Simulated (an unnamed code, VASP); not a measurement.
# Two plane-wave programs on C

```
CELL_PARAMETERS angstrom
3.86804 0.00000 0.00000
-1.56313 3.96174 0.00000
0.00000 0.00000 24.37673
ATOMIC_POSITIONS crystal
C 0.50008 0.33336 0.34869
C 0.49992 0.66664 0.34869
C 0.50008 0.83336 0.39913
C 0.49992 0.16664 0.39913
C 0.50008 0.33336 0.44956
C 0.49992 0.66664 0.44956
C 0.50021 0.83430 0.50002
C 0.49979 0.16570 0.50002
C 0.49994 0.33377 0.55044
C 0.50006 0.66623 0.55044
C 0.50011 0.83673 0.60098
C 0.49989 0.16327 0.60098
C 0.50036 0.35494 0.64708
C 0.49964 0.64506 0.64708
```

Alike in both runs: functional PBEsol; k mesh 8 × 7 × 1; occupations gaussian, width 0.05 eV; no spin polarisation.

The unnamed code relaxed the structure, and its values are those at the end. VASP's run is a single point on that final structure, the one shown.

|  | VASP | unnamed code |
| --- | --- | --- |
| version | VASP 6.6.1 | unnamed code |
| potentials or method | VASP PAW PBE potentials, release 64 (C) | scalar-relativistic, plane waves, PAW |
| plane-wave cutoff (eV) | 520 | 420 |
| valence electrons in the cell | 56 | 56 |

```csv
,VASP,unnamed code,unnamed code less VASP
gap on the k mesh at the Fermi level (eV),none,none,-
rms of the force components (eV/Å),1.651,1.659,+0.0076
"work function, face that differs most (eV)",6.34,6.34,+0.006
```

A gap of «none» marks a metal or a gap that the smearing closes. The functional is the same, so the differences come from potentials, cutoffs and numerics. The unnamed code warned: «xc_potential_rough_in_thin_density».

Caveats: the standard files for N, O and F lose accuracy on very short bonds; the PAW data sets were made with another functional, which shifts forces and pressure a little (VASP).

Run times:

- unnamed code: 110 s of wall time on 2 threads of an Intel Xeon Platinum 8375C (Ice Lake), started by `dft run input.yaml --threads 2 --pin off --max-ram 5120MiB --backend cpu --events-out ev --progress --plain --runs-dir out`.

Each time is that of a single run on a shared host, so it is rough. The unnamed code's time covers its whole relaxation, of 6 steps. The unnamed code was a development build.
